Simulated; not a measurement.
A plane-wave DFT run (scalar-relativistic PAW potentials unless the input names others): input and command.

```yaml
crystal:
  lattice:
    - [3.0903717966, -1.8064460125, 0.0123969148]
    - [3.0903717966, 1.8064460125, 0.0123969148]
    - [-2.579311626, 0.0, 3.7913363355]
  atoms:
    - { symbol: O, position: [0.0204886948, 0.0204886948, 0.1475889247], spin: 0.61 }
    - { symbol: O, position: [0.9795113052, 0.9795113052, 0.8524110753], spin: 0.61 }
basis:
  ecutwfc: 420
kpoints:
  mp_grid: { grid: [10, 10, 8] }
hamiltonian:
  xc: pbe
  dispersion: d3bj
scf:
  occupations: { method: gaussian, width: 0.02 }
  NELM: 400
  max_iter: 50
output:
  forces: true
  eigenvalues: true
  stress: true
magnetization:
  spin_polarized: true
relax:
  adjacent_minimum: "off"
  f_tol: 0.01
  max_steps: 30
  cell: { stress_tol: 0.1, fix: [volume] }
```

```bash
dft run input.yaml --threads 1 --pin off --max-ram 2560MiB --backend cpu --events-out ev --progress --plain --runs-dir out
```

What is wrong with this input?

The program refuses it, because of a keyword of another program (scf.NELM: not typed → 400). Without that key it is accepted.

Abridged log:
```
Error: YAML parse error: error: line 18 column 3: unknown field `NELM`, expected one of max_iter, algorithm, n_extra_bands, self_checks, convergence, lower_state_search, omitted_lower_state_checks, lower_solution_reach, mixing, occupations, eigensolver, initial_density, exx
  --> <input>:18:3
   |
16 | scf:
17 |   occupations: { method: gaussian, width: 0.02 }
18 |   NELM: 400
   |   ^ unknown field `NELM`, expected one of max_iter, algorithm, n_extra_bands, self_checks, convergence, lower_state_search, omitted_lower_state_checks, lower_solution_reach, mixing, occupations, eigensolver, initial_density, exx
19 |   max_iter: 50
20 | output:
   |
```